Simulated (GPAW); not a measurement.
# NiH (Fm-3m) in GPAW: convergence with plane-wave cutoff (eV)

Aim: find how far plane-wave cutoff (eV) must go before the results for NiH settle, at PBE. This setting moves, with any that are tied to it; all else stays.

All numbers are computed with GPAW 26.7.0; they aren't measurements. Logs are shortened: lines on timing, memory, paths and dates and some standing lists are left out, and cuts for length are marked. The log counts tension as positive stress, the text compression.

**1. The structure**

It takes space group Fm-3m (No. 225, cubic). Conventional cell: a = 3.677 Å, b = 3.677 Å, c = 3.677 Å, α = 90.00°, β = 90.00°, γ = 90.00°. Ni (site symmetry m-3m) has 6 H at 1.84 Å as nearest neighbours. Around H (site symmetry m-3m) lie 6 Ni at 1.84 Å.

The cell comes from a database or a generator and needn't be the stable form of this composition.

**2. With plane-wave cutoff (eV) 200**

run.py

```python
from ase.dft.bandgap import bandgap
from ase.io import read, write
from ase.units import GPa
from gpaw import GPAW, PW

atoms = read('NiH.xyz')
atoms.set_initial_magnetic_moments([1.0, 0.0])

calc = GPAW(mode=PW(200),
            xc='PBE',
            kpts={'size': (9, 9, 9), 'gamma': True},
            occupations={'name': 'fermi-dirac', 'width': 0.05},
            nbands=19,
            convergence={'density': 1e-05, 'energy': 1e-05},
            maxiter=100,
            txt='gpaw.txt')
atoms.calc = calc
energy = atoms.get_potential_energy()
forces = atoms.get_forces()
stress = atoms.get_stress()
calc.write('gs.gpw')
write('result.traj', atoms)
print(f'Energy: {energy:.6f} eV')
print('Forces (eV/A):')
print(forces.round(4))
print('Stress (GPa):', (stress / GPa).round(3))
print('Moments:', calc.get_magnetic_moments().round(3))
print('Fermi level:', round(calc.get_fermi_level(), 4), 'eV')
print(f'Gap: {bandgap(calc)[0]:.4f} eV, direct: {bandgap(calc, direct=True)[0]:.4f} eV')
```

NiH.xyz

```xyz
2
Lattice="0.0000000000 1.8386712457 1.8386712457 1.8386712457 0.0000000000 1.8386712457 1.8386712457 1.8386712457 0.0000000000" Properties=species:S:1:pos:R:3 pbc="T T T"
Ni     0.0000000000      0.0000000000      0.0000000000
H      1.8386712457      1.8386712457      1.8386712457
```

Potentials or basis: GPAW PAW data sets (gpaw-data 1.2.1), pw.

Command:

```bash
> OMP_NUM_THREADS=1 python run.py
```

gpaw.txt:

```text
__  _  _
 | _ |_)|_||  |
 |__||  | ||/\| - 26.7.0

Input parameters:
  mode=PW(ecut=200.0),
  convergence={'density': 1e-05, 'energy': 1e-05},
  kpts=MonkhorstPack(size=(9, 9, 9), gamma=True),
  maxiter=100,
  nbands=19,
  occupations=Occupations(name='fermi-dirac', width=0.05),
  xc=XC(name='PBE')

Diagonalizing LCAO Hamiltonian
Converting LCAO to pw mode

             H

       Ni

Atoms  # Å, Bohr magnetons
|   | symbol |        x |        y |        z |    initial magnetic moments |
|---|--------|----------|----------|----------|-----------------------------|
| 0 |     Ni | 0.000000 | 0.000000 | 0.000000 | ( 0.0000,  0.0000,  1.0000) |
| 1 |      H | 1.838671 | 1.838671 | 1.838671 | ( 0.0000,  0.0000,  0.0000) |

Unit cell  # Å
| periodic |        x |        y |        z |  lengths |    angles |
|----------|----------|----------|----------|----------|-----------|
|      yes | 0.000000 | 1.838671 | 1.838671 | 2.600274 | 60.000000 |
|      yes | 1.838671 | 0.000000 | 1.838671 | 2.600274 | 60.000000 |
|      yes | 1.838671 | 1.838671 | 0.000000 | 2.600274 | 60.000000 |

Number of symmetries: 48
Symmetry operations  # r_c * U_cc + t_c -> r_c
|    | kind |            matrix            |
|----|------|------------------------------|
|  0 |  σ   |  1, 0, 0,  1, 0,-1,  1,-1, 0 |
|  1 |  C2  |  1, 0, 0,  1,-1, 0,  1, 0,-1 |
|  2 |  E   |  1, 0, 0,  0, 1, 0,  0, 0, 1 |
|  3 |  σ   |  1, 0, 0,  0, 0, 1,  0, 1, 0 |
|  4 |  C4  |  1, 0,-1,  1, 0, 0,  1,-1, 0 |
|  5 |  S6  |  1, 0,-1,  1,-1, 0,  1, 0, 0 |
|  6 |  σ   |  1, 0,-1,  0, 1,-1,  0, 0,-1 |
|  7 |  C3  |  1, 0,-1,  0, 0,-1,  0, 1,-1 |
|  8 |  S6  |  1,-1, 0,  1, 0, 0,  1, 0,-1 |
|  9 |  C4  |  1,-1, 0,  1, 0,-1,  1, 0, 0 |
| 10 |  C3  |  1,-1, 0,  0,-1, 1,  0,-1, 0 |
| 11 |  σ   |  1,-1, 0,  0,-1, 0,  0,-1, 1 |
| 12 |  σ   |  0, 1, 0,  1, 0, 0,  0, 0, 1 |
| 13 |  C4  |  0, 1, 0,  0, 1,-1, -1, 1, 0 |
| 14 |  C3  |  0, 1, 0,  0, 0, 1,  1, 0, 0 |
| 15 |  S6  |  0, 1, 0, -1, 1, 0,  0, 1,-1 |
| 16 |  C2  |  0, 1,-1,  1, 0,-1,  0, 0,-1 |
| 17 |  σ   |  0, 1,-1,  0, 1, 0, -1, 1, 0 |
| 18 |  S4  |  0, 1,-1,  0, 0,-1,  1, 0,-1 |
| 19 |  C4  |  0, 1,-1, -1, 1, 0,  0, 1, 0 |
| 20 |  C3  |  0, 0, 1,  1, 0, 0,  0, 1, 0 |
| 21 |  σ   |  0, 0, 1,  0, 1, 0,  1, 0, 0 |
| 22 |  S6  |  0, 0, 1,  0,-1, 1, -1, 0, 1 |
| 23 |  C4  |  0, 0, 1, -1, 0, 1,  0,-1, 1 |
| 24 |  S4  |  0, 0,-1,  1, 0,-1,  0, 1,-1 |
| 25 |  C3  |  0, 0,-1,  0, 1,-1,  1, 0,-1 |
| 26 |  C2  |  0, 0,-1,  0,-1, 0, -1, 0, 0 |
| 27 |  S6  |  0, 0,-1, -1, 0, 0,  0,-1, 0 |
| 28 |  S4  |  0,-1, 1,  1,-1, 0,  0,-1, 0 |
| 29 |  C4  |  0,-1, 1,  0, 0, 1, -1, 0, 1 |
| 30 |  C2  |  0,-1, 1,  0,-1, 0,  1,-1, 0 |
| 31 |  σ   |  0,-1, 1, -1, 0, 1,  0, 0, 1 |
| 32 |  C3  |  0,-1, 0,  1,-1, 0,  0,-1, 1 |
| 33 |  S6  |  0,-1, 0,  0, 0,-1, -1, 0, 0 |
| 34 |  S4  |  0,-1, 0,  0,-1, 1,  1,-1, 0 |
| 35 |  C2  |  0,-1, 0, -1, 0, 0,  0, 0,-1 |
| 36 |  C2  | -1, 1, 0,  0, 1, 0,  0, 1,-1 |
| 37 |  S6  | -1, 1, 0,  0, 1,-1,  0, 1, 0 |
| 38 |  S4  | -1, 1, 0, -1, 0, 1, -1, 0, 0 |
| 39 |  C3  | -1, 1, 0, -1, 0, 0, -1, 0, 1 |
| 40 |  S6  | -1, 0, 1,  0, 0, 1,  0,-1, 1 |
| 41 |  C2  | -1, 0, 1,  0,-1, 1,  0, 0, 1 |
| 42 |  C3  | -1, 0, 1, -1, 1, 0, -1, 0, 0 |
| 43 |  S4  | -1, 0, 1, -1, 0, 0, -1, 1, 0 |
| 44 |  C2  | -1, 0, 0,  0, 0,-1,  0,-1, 0 |
| 45 |  i   | -1, 0, 0,  0,-1, 0,  0, 0,-1 |
| 46 |  σ   | -1, 0, 0, -1, 1, 0, -1, 0, 1 |
| 47 |  C2  | -1, 0, 0, -1, 0, 1, -1, 1, 0 |

BZ-sampling:
  Number of BZ points: 729
  Number of IBZ points: 35

  Monkhorst-Pack size: [9, 9, 9]
  Monkhorst-Pack shift: [0, 0, 0]

K-points  # in reciprocal-cell coordinates
|     |                                coordinates |     weight |
|-----|--------------------------------------------|------------|
|   0 | (  0.00000000,   0.00000000,   0.00000000) | 0.00137174 |
|   1 | (  0.11111111,   0.11111111,   0.00000000) | 0.00823045 |
|   2 | (  0.11111111,   0.11111111,   0.11111111) | 0.01097394 |
|   3 | (  0.22222222,   0.11111111,   0.11111111) | 0.01646091 |
|   4 | (  0.22222222,   0.22222222,   0.00000000) | 0.00823045 |
|   5 | (  0.22222222,   0.22222222,   0.11111111) | 0.03292181 |
|   6 | (  0.22222222,   0.22222222,   0.22222222) | 0.01097394 |
|   7 | (  0.33333333,   0.22222222,   0.11111111) | 0.03292181 |
|   8 | (  0.33333333,   0.22222222,   0.22222222) | 0.03292181 |
|   9 | (  0.33333333,   0.33333333,  -0.33333333) | 0.01646091 |
| ... |                                            |            |
|  34 | (  0.44444444,   0.44444444,   0.44444444) | 0.01097394 |

Plane wave coefficients: 84
Cutoff: 200.0 eV

Spin-components: 2 (collinear spins)
Bands:           19
Projectors:      9
Spin-degeneracy: 1
Datatype:        complex128

Parallelization:
  kpt:    1
  domain: 1
  band:   1

Density:
  Valence electrons: 17.0
  Components: 2
  Grid points: [9 9 9]
  Charge: 0.0  # |e|

Potential:
  Grid points: [9 9 9]

species:
  Ni:
    name:    Nickel
    Z:       28.0
    valence: 16
    core:    12
    charge:  0.0  # [|e|]
    compensation charges:
      type: gauss
      rc: 0.36  # [Å]
      lmax: 2
    cutoffs:
      filter: 2.14  # [Å]
      core: 1.98  # [Å]
    projectors
    | kind |    occ | energy [eV] | rcut [Å] |
    |------|--------|-------------|----------|
    |   4s |  2.000 |      -5.642 |    1.164 |
    |   3p |  6.000 |     -71.394 |    1.207 |
    |   4p |  0.000 |      -1.226 |    1.207 |
    |   3d |  8.000 |      -8.875 |    1.138 |
    |    s |        |      21.570 |    1.164 |
    |    d |        |      18.337 |    1.138 |

    Using partial waves for Ni as LCAO basis

  H:
    name:    Hydrogen
    Z:       1.0
    valence: 1
    core:    0
    charge:  0.0  # [|e|]
    compensation charges:
      type: gauss
      rc: 0.15  # [Å]
      lmax: 2
    cutoffs:
      filter: 0.85  # [Å]
      core: 0.53  # [Å]
    projectors
    | kind |    occ | energy [eV] | rcut [Å] |
    |------|--------|-------------|----------|
    |   1s |  1.000 |      -6.494 |    0.476 |
    |    s |        |      20.717 |    0.476 |
    |    p |        |       0.000 |    0.476 |

    Using partial waves for H as LCAO basis

Reference energy: -41380.488610  # eV

eigensolver:
  PPCG
  Converge bands: occupied
  niter=2

density mixing:
  MSR1-Mixer
  Pratt-step length: 0.05
  Maximum mixing coefficient: 0.75
  Old densities: 10
  SVD Regularization: 0.005
  Good broyden scale: 1.0
  Trust region scale: 1.0
  Backstep threshold: 4.0
  History deletion threshold: 6.0
  Fourier metric: weight=20.0, sigma=0.015

occupation numbers:
  Fermi-Dirac:
    width: 0.0500  # eV

poisson solver:
  ecut: 1600.0  # eV

xc functional:
  name: PBE with 2 nearest neighbor stencil

convergence criteria:
- Maximum integral of absolute [dens]ity change: 1e-05 electrons / valence electron
- Maximum [total energy] change in last 3 cyles: 1e-05 eV / valence electron
- Maximum integral of absolute [eigenst]ate change: 4e-08 eV^2 / valence electron
maximum number of iterations: 100

SCF iterations
|iter     | |      energy | eigst |  dens |  magmom |
|---------|-|-------------|-------|-------|---------|
|iter:   1| |   -9.417998 | -0.94 |       |  +1.0009|
|iter:   2| |   -9.417426 | -4.74 | -1.17 |  +0.9681|
|iter:   3| |   -9.590798 | -3.92 | -1.20 |  +0.5480|
|iter:   4| |   -9.653295 | -3.58 | -1.46 |  +0.1115|
|iter:   5| |   -9.633336 | -4.50 | -1.74 |  +0.0902|
|iter:   6| |   -9.637285 | -5.40 | -2.18 |  -0.0037|
|iter:   7| |   -9.637450 | -5.99 | -2.51 |  -0.0059|
|iter:   8| |   -9.637472 | -6.54 | -2.92 |  -0.0015|
|iter:   9| |   -9.637474c| -8.66c| -4.02 |  -0.0004|
|iter:  10| |   -9.637474c| -8.88c| -4.29 |  +0.0001|
|iter:  11| |   -9.637474c| -9.12c| -5.23c|  +0.0000|

Converged in 11 steps
Energy contributions relative to reference atoms: (reference = -41380.488610)

Energy contributions:
  Kinetic:          19.892232
  Coulomb:         -15.730573
  Zero:             -0.030839
  External:          0.000000
  Xc:              -13.764564
  Entropy:          -0.007456
  Spinorbit:         0.000000
  ----------------------------
  Free energy:      -9.641202
  Extrapolated:     -9.637474

dipole moment: (-7.424183, -7.424183, -7.424183)  # |e|*Ang

Total magnetic moment: (0.000000, 0.000000, 0.000015)

Local magnetic moments
|        x |        y |        z |
|----------|----------|----------|
| 0.000000 | 0.000000 | 0.000001 |  # Ni   0
| 0.000000 | 0.000000 | 0.000007 |  # H    1

Fermi level: 8.911
Eigenvalues  # (at kpt = [0.000, 0.000, 0.000])
| band index |      eig [eV] | occ [0-1] |      eig [eV] | occ [0-1] |
|------------|---------------|-----------|---------------|-----------|
|          0 |       -54.490 |     1.000 |       -54.490 |     1.000 |
|          1 |       -54.490 |     1.000 |       -54.490 |     1.000 |
|          2 |       -54.490 |     1.000 |       -54.490 |     1.000 |
|          3 |        -3.648 |     1.000 |        -3.648 |     1.000 |
|          4 |         6.969 |     1.000 |         6.969 |     1.000 |
|          5 |         6.969 |     1.000 |         6.969 |     1.000 |
[... 9 lines left out ...]
|         15 |        35.157 |     0.000 |        35.157 |     0.000 |
|         16 |        35.157 |     0.000 |        35.157 |     0.000 |
|        ... |               |           |               |           |
|         18 |        43.302 |     0.000 |        43.302 |     0.000 |

No gap
No difference between direct/indirect transitions

Forces  # eV/Ang
|        x |        y |        z |
|----------|----------|----------|
| -0.00000 | -0.00000 | -0.00000 |  # Ni   0
| -0.00000 | -0.00000 | -0.00000 |  # H    1

Stress tensor  # eV/Ang^3
|        x |         y |         z |
|----------|-----------|-----------|
| 0.240600 |  0.000000 |  0.000000 |
| 0.000000 |  0.240600 | -0.000000 |
| 0.000000 | -0.000000 |  0.240600 |

# Writing to gs.gpw (mode='')
```

Wall time 8.1 s (1 thread of Intel Xeon Platinum 8375C at 2.90GHz (Ice Lake), shared host); peak memory 0.12 GiB.

Results:

```yaml
Free_energy: -9.6412 eV
Pressure: -38.5 GPa
Band_gap_on_the_k_mesh: none (metal or under the smearing width)
Net_moment: 0.00 μB per cell
```

**3. With plane-wave cutoff (eV) 250**

run.py: that of step 2 with these lines changed.

```diff
@@ -8,3 +8,3 @@
 
-calc = GPAW(mode=PW(200),
+calc = GPAW(mode=PW(250),
             xc='PBE',
```

NiH.xyz is that of step 2.

Potentials or basis: GPAW PAW data sets (gpaw-data 1.2.1), pw.

Command:

```bash
> OMP_NUM_THREADS=1 python run.py
```

Wall time 9.9 s (1 thread of Intel Xeon Platinum 8375C at 2.90GHz (Ice Lake), shared host); peak memory 0.12 GiB.

What came out:

| Property | Result |
| --- | --- |
| Free energy | -10.2662 eV |
| Pressure | 3.3 GPa |
| Band gap on the k mesh | none (metal or under the smearing width) |
| Net moment | 0.00 μB per cell |

**4. With plane-wave cutoff (eV) 300**

run.py: that of step 3 with these lines changed.

```diff
@@ -8,3 +8,3 @@
 
-calc = GPAW(mode=PW(250),
+calc = GPAW(mode=PW(300),
             xc='PBE',
```

NiH.xyz is that of step 3.

Command:

```bash
> OMP_NUM_THREADS=1 python run.py
```

It took 8.6 s on 1 thread of Intel Xeon Platinum 8375C at 2.90GHz (Ice Lake), shared host; peak memory 0.13 GiB.

Results:

- Free energy: -10.4347 eV
- Pressure: 5.1 GPa
- Band gap on the k mesh: none (metal or under the smearing width)
- Net moment: 0.00 μB per cell

**5. With plane-wave cutoff (eV) 350**

run.py: that of step 4 with these lines changed.

```diff
@@ -8,3 +8,3 @@
 
-calc = GPAW(mode=PW(300),
+calc = GPAW(mode=PW(350),
             xc='PBE',
```

NiH.xyz is that of step 4.

Command:

```bash
> OMP_NUM_THREADS=1 python run.py
```

Run time: 9.8 s. Hardware: 1 thread of Intel Xeon Platinum 8375C at 2.90GHz (Ice Lake), shared host; peak memory 0.13 GiB.

Results:

```yaml
Free_energy: -10.5490 eV
Pressure: 6.0 GPa
Band_gap_on_the_k_mesh: none (metal or under the smearing width)
Net_moment: 0.00 μB per cell
```

**6. With plane-wave cutoff (eV) 400**

run.py: that of step 5 with these lines changed.

```diff
@@ -8,3 +8,3 @@
 
-calc = GPAW(mode=PW(350),
+calc = GPAW(mode=PW(400),
             xc='PBE',
```

NiH.xyz is that of step 5.

Potentials or basis: GPAW PAW data sets (gpaw-data 1.2.1), pw.

Command:

```bash
> OMP_NUM_THREADS=1 python run.py
```

Wall time 9.7 s (1 thread of Intel Xeon Platinum 8375C at 2.90GHz (Ice Lake), shared host); peak memory 0.13 GiB.

What came out:

- Free energy: -10.6115 eV
- Pressure: 7.7 GPa
- Band gap on the k mesh: none (metal or under the smearing width)
- Net moment: 0.00 μB per cell

**7. With plane-wave cutoff (eV) 500**

run.py: that of step 6 with these lines changed.

```diff
@@ -8,3 +8,3 @@
 
-calc = GPAW(mode=PW(400),
+calc = GPAW(mode=PW(500),
             xc='PBE',
```

NiH.xyz is that of step 6.

Command:

```bash
> OMP_NUM_THREADS=1 python run.py
```

Wall time 12 s (1 thread of Intel Xeon Platinum 8375C at 2.90GHz (Ice Lake), shared host); peak memory 0.13 GiB.

Results (log left out):

* Free energy: -10.6643 eV
* Pressure: 10.2 GPa
* Band gap on the k mesh: none (metal or under the smearing width)
* Net moment: 0.00 μB per cell

**8. With plane-wave cutoff (eV) 600**

run.py: that of step 7 with these lines changed.

```diff
@@ -8,3 +8,3 @@
 
-calc = GPAW(mode=PW(500),
+calc = GPAW(mode=PW(600),
             xc='PBE',
```

NiH.xyz is that of step 7.

Command:

```bash
> OMP_NUM_THREADS=1 python run.py
```

Run time: 13 s. Hardware: 1 thread of Intel Xeon Platinum 8375C at 2.90GHz (Ice Lake), shared host; peak memory 0.14 GiB.

The run converged. Its results:

- Free energy: -10.6743 eV
- Pressure: 10.8 GPa
- Band gap on the k mesh: none (metal or under the smearing width)
- Net moment: 0.00 μB per cell

**9. With plane-wave cutoff (eV) 800**

run.py: that of step 8 with these lines changed.

```diff
@@ -8,3 +8,3 @@
 
-calc = GPAW(mode=PW(600),
+calc = GPAW(mode=PW(800),
             xc='PBE',
```

NiH.xyz is that of step 8.

Potentials or basis: GPAW PAW data sets (gpaw-data 1.2.1), pw.

Command:

```bash
> OMP_NUM_THREADS=1 python run.py
```

Wall time 22 s (1 thread of Intel Xeon Platinum 8375C at 2.90GHz (Ice Lake), shared host); peak memory 0.16 GiB.

It converged, with:

```
Free energy            : -10.6769 eV
Pressure               : 11.0 GPa
Band gap on the k mesh : none (metal or under the smearing width)
Net moment             : 0.00 μB per cell
```

**10. With plane-wave cutoff (eV) 1000**

run.py: that of step 9 with these lines changed.

```diff
@@ -8,3 +8,3 @@
 
-calc = GPAW(mode=PW(800),
+calc = GPAW(mode=PW(1000),
             xc='PBE',
```

NiH.xyz is that of step 9.

Command:

```bash
> OMP_NUM_THREADS=1 python run.py
```

Run time: 22 s. Hardware: 1 thread of Intel Xeon Platinum 8375C at 2.90GHz (Ice Lake), shared host; peak memory 0.17 GiB.

Results (log left out):

| Property | Result |
| --- | --- |
| Free energy | -10.6772 eV |
| Pressure | 11.0 GPa |
| Band gap on the k mesh | none (metal or under the smearing width) |
| Net moment | 0.00 μB per cell |

**11. Summary**

```csv
plane-wave cutoff (eV),"energy less the tightest run, at zero smearing (meV/atom)",pressure (GPa),SCF cycles,CPU time (s),peak memory (GiB)
200,517.92,-38.55,11,8,0.12
250,205.54,3.27,12,9.9,0.12
300,121.27,5.12,11,8.6,0.13
350,64.08,6.01,11,9.8,0.13
400,32.83,7.66,11,9.7,0.13
500,6.42,10.21,11,12,0.13
600,1.42,10.85,11,13,0.14
800,0.14,11.00,11,22,0.16
1000,0.00,11.02,11,21,0.17
```

Against the tightest run, the energy stays within 1 meV/atom from 800 on; the pressure stays within 0.1 GPa from 800 on. The tightest run that finished is the yardstick and may itself not be fully converged.

Caveats: the stock nickel data set gives pressures a few GPa off other programs.
